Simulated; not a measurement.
# K2Pd: what symmetry allows forces and stress to be

```yaml
crystal:
  lattice:
    - [5.77210, 0.05667, 0.00000]
    - [0.05667, 5.77210, 0.00000]
    - [0.00000, 0.00000, 3.76314]
  atoms:
    - { symbol: K, position: [0.00000, 0.50000, 0.47106] }
    - { symbol: K, position: [0.50000, 0.00000, 0.47106] }
    - { symbol: Pd, position: [0.00000, 0.00000, 0.05788] }
```

All numbers below come from DFT PBE, scalar-relativistic, plane waves, PAW.

Cutoff 420 eV; k points 6×6×10 on the computed 3-atom cell (Γ-centred); Gaussian smearing, width 0.10 eV; no spin polarisation.

This distorted cell has space group Cmm2, with 4 operations.

Without a calculation: in which directions can each atom feel a force?

A force must be left unchanged by every operation that keeps its atom in place, so it lies in the space that those operations leave fixed. Atoms that the group maps onto each other feel forces of one size.
```csv
atom,site symmetry,operations at the site,equivalent to atom,allowed force (Cartesian)
K1,..2,2,1,"along (0.00, 0.00, 1.00)"
K2,..2,2,1,"along (0.00, 0.00, 1.00)"
Pd3,mm2,4,3,"along (0.00, 0.00, 1.00)"
```

That leaves 2 independent force components of 9, tied by 1 condition that the forces sum to zero, so 1 remains. A relaxation in this cell that keeps the symmetry moves the atoms in these directions alone.

And the stress tensor?

It must be invariant under the point group, which leaves 3 independent components: yz, xz vanish; xx = yy.

Do the computed values obey this?

Yes. Forces (eV/Å):
```
K1   0.000  0.000  0.126
K2   0.000  0.000  0.126
Pd3  0.000  0.000 -0.253
```

Stress (GPa, compression positive, xx yy zz yz xz xy): -0.39 -0.39 -0.56 0.00 0.00 -0.13. The program imposes the same operations on density, forces and stress, so this confirms the analysis and is no independent test of the calculation.

Time and hardware: the PBE single point behind this (3 atoms in its input) needed 41 s of wall time on one thread (processor not recorded). The command was `dft run input.yaml --threads 1 --pin off --max-ram 1331MiB --backend cpu --events-out ev --progress --plain --runs-dir out`. The program was a development build.
